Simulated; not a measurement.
**NiHg: convergence with k mesh**

Input of the first run (k mesh 3 × 3 × 3); the others differ in this setting and in those tied to it:

File input.yaml:

```yaml
crystal:
  lattice:
    - [2.9839906166, 0.0, 0.0]
    - [0.0, 2.9839906166, 0.0]
    - [0.0, 0.0, 3.14]
  atoms:
    - { symbol: Hg, position: [0.0, 0.0, 0.0] }
    - { symbol: Ni, position: [0.5, 0.5, 0.5], spin: 1.0 }
hamiltonian:
  xc: pbe
  pseudopotentials: { kind: paw }
magnetization:
  spin_polarized: true
kpoints:
  mp_grid: { grid: [3, 3, 3] }
scf:
  occupations: { method: cold, width: 0.05 }
output:
  forces: true
  stress: true
  eigenvalues: true
```

Potentials or basis: built-in PAW.

Command:

```console
$ dft run input.yaml --threads 2 --pin off --max-ram 5632MiB --backend cpu --events-out ev --progress --plain --runs-dir out
```

Hardware: 2 threads of Arm Neoverse V2 (shared host).

```csv
k mesh,"energy less the tightest run, at zero smearing (meV/atom)",pressure (GPa),absolute moment (μB),SCF cycles,CPU time (s),peak memory (GiB)
3 × 3 × 3,83.64,20.40,0.15,16,2,0.28
4 × 4 × 3,-28.85,17.77,0.14,14,1.9,0.28
4 × 4 × 4,-38.99,17.28,0.00,17,3.1,0.29
5 × 5 × 5,33.09,18.99,0.25,18,2.9,0.29
7 × 7 × 6,1.19,18.36,0.00,15,4.5,0.32
8 × 8 × 8,3.02,18.37,0.00,16,8,0.36
10 × 10 × 10,1.80,18.24,0.00,15,12,0.41
12 × 12 × 12,0.59,18.31,0.00,15,18,0.47
15 × 15 × 14,0.00,18.39,0.00,15,28,0.54
```

Against the tightest run, the energy stays within 1 meV/atom from 12 × 12 × 12 on; the pressure stays within 0.1 GPa from 12 × 12 × 12 on; the absolute moment stays within 0.02 μB from 7 × 7 × 6 on. Meshes of other sizes hit other points, so gaps and Fermi surfaces needn't settle smoothly. The tightest run that finished is the yardstick and may itself not be fully converged.

Caveat, for the tightest run too: so large a pressure means that the cell lies far from this level's equilibrium, or that cutoff or potentials fall short; the starting moments weren't kept. The run has no spin-orbit coupling, so splittings on Hg are missing.
